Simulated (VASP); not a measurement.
ZrSiTe:

```
Zr Si Te
1.0
     3.69000    0.00000    0.00000
     0.00000    3.69000    0.00000
     0.00000    0.00000    9.56000
Zr Si Te
2 2 2
Direct
  0.00000 0.50000 0.23000
  0.50000 0.00000 0.77000
  0.00000 0.00000 0.00000
  0.50000 0.50000 0.00000
  0.00000 0.50000 0.64000
  0.50000 0.00000 0.36000
```

```yaml
Program: VASP 6.6.1
Task: relaxation of cell and atoms
Functional: PBE
Dispersion: D3(BJ)
Potentials_or_basis: VASP PAW PBE potentials, release 64 (Zr_sv, Si, Te)
Cutoff: 600 eV
k_mesh: 10 × 10 × 4
Occupations: methfessel-paxton, width 0.1 eV
Spin: no spin polarisation
```

At the start: pressure -2.9 GPa; volume 21.69 Å³/atom.

Where does the relaxation end?

Over 18 steps the energy falls by 21.7 meV/atom and the volume is 20.74 Å³/atom (-4.4 %); space group P4/nmm (No. 129, to 0.05 Å).

The path:
| step | energy change (eV) | largest force (eV/Å) | pressure (GPa) | volume (Å³) |
| --- | --- | --- | --- | --- |
| 1 | 0.0000 | 1.0894 | -2.85 | 130.17 |
| 2 | -0.0845 | 0.4253 | 2.89 | 123.00 |
| 3 | -0.1110 | 0.3076 | 0.83 | 125.26 |
| 4 | -0.1179 | 0.1722 | -0.53 | 126.64 |
| 5 | -0.1191 | 0.1252 | -0.17 | 126.24 |
| 6 | -0.1213 | 0.0899 | -0.13 | 126.04 |
| 7 | -0.1243 | 0.0739 | -0.02 | 125.43 |
| 8 | -0.1264 | 0.0554 | -0.03 | 125.22 |
| 9 | -0.1300 | 0.0213 | -0.03 | 124.58 |
| 10 | -0.1301 | 0.0312 | -0.02 | 124.44 |
| 11 | -0.1301 | 0.0270 | -0.02 | 124.47 |
| 12 | -0.1300 | 0.0500 | 0.05 | 124.31 |
| 13 | -0.1302 | 0.0120 | 0.01 | 124.41 |
| 14 | -0.1302 | 0.0113 | 0.00 | 124.41 |
| 15 | -0.1301 | 0.0267 | 0.02 | 124.36 |
| 16 | -0.1302 | 0.0107 | 0.02 | 124.40 |
| 17 | -0.1302 | 0.0111 | 0.01 | 124.41 |
| 18 | -0.1302 | 0.0060 | -0.04 | 124.44 |

Final structure:
```
CELL_PARAMETERS angstrom
3.68989 0.00000 0.00000
0.00000 3.68989 0.00000
0.00000 0.00000 9.13967
ATOMIC_POSITIONS crystal
Zr 0.00000 0.50000 0.23028
Zr 0.50000 0.00000 0.76972
Si 0.00000 0.00000 0.00000
Si 0.50000 0.50000 0.00000
Te 0.00000 0.50000 0.63236
Te 0.50000 0.00000 0.36764
```

Caveat: pairwise dispersion overbinds metals, which lowers pressure and volume.

Time and hardware: the PBE+D3(BJ) cell relaxation behind this (6 atoms in its input) took 7.1 min on 4 MPI ranks of Intel Xeon Platinum 8488C (Sapphire Rapids). Command: `mpirun -np 4 vasp_std > vasp.out`. The host was shared with other jobs, which can slow a run.
